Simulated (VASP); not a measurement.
Runs of VASP 6.6.1 on TiPd. All rows change the cell; the cell of one of them follows. It takes space group P4mm (No. 99, tetragonal). Conventional cell: a = 3.132 Å, b = 3.132 Å, c = 3.278 Å, α = 90.00°, β = 90.00°, γ = 90.00°. Ti (site symmetry 4mm) is surrounded by 8 Pd at 2.66 to 2.86 Å. Pd (site symmetry 4mm) has 8 Ti at 2.66 to 2.86 Å as nearest neighbours. 

```tsv
cell	further INCAR settings	gap on the mesh (eV)	pressure (GPa)	largest force (eV/Å)
mode 4 frozen in at -0.111 Å, normal strain along x +0.0467	ALGO = Fast; EDIFF = 1e-06; NBANDS = 18	none	(a)	0.49
mode 4 frozen in at +0.000 Å, normal strain along x +0.0700	ALGO = Fast; EDIFF = 1e-06; NBANDS = 18	none	-10.1	-
mode 4 frozen in at -0.055 Å, normal strain along x +0.0233	ALGO = Fast; EDIFF = 1e-07; NBANDS = 18	none	(b)	0.27
mode 4 frozen in at -0.277 Å, normal strain along x +0.0000	ALGO = Fast; EDIFF = 1e-06; NBANDS = 18	none	7.5	1.30
```

Alike in all rows: task single point; level PBEsol; potentials or basis VASP PAW PBE potentials, release 64 (Ti_sv, Pd); no spin polarisation; k mesh 14 × 14 × 14; cutoff (eV) 520; smearing gaussian 0.15 eV.

Task: Estimate the missing entries.

Result: (a) -5.9; (b) -3.4.

Caveats: the PAW data sets were made with another functional, which shifts forces and pressure a little.

A k mesh can miss the band edges, and the runs leave out spin-orbit coupling on Pd.

A gap of «none» marks a metal or a gap under the smearing width.

Cost: 4 timed runs behind this (PBEsol single point; inputs of 2 atoms) needed 2.2 to 3 min of wall time each, on one MPI rank of AMD EPYC 9R45 (Zen 5). Launch command: `mpirun -np 1 vasp_std > vasp.out`. The hosts were shared, so the times are rough.
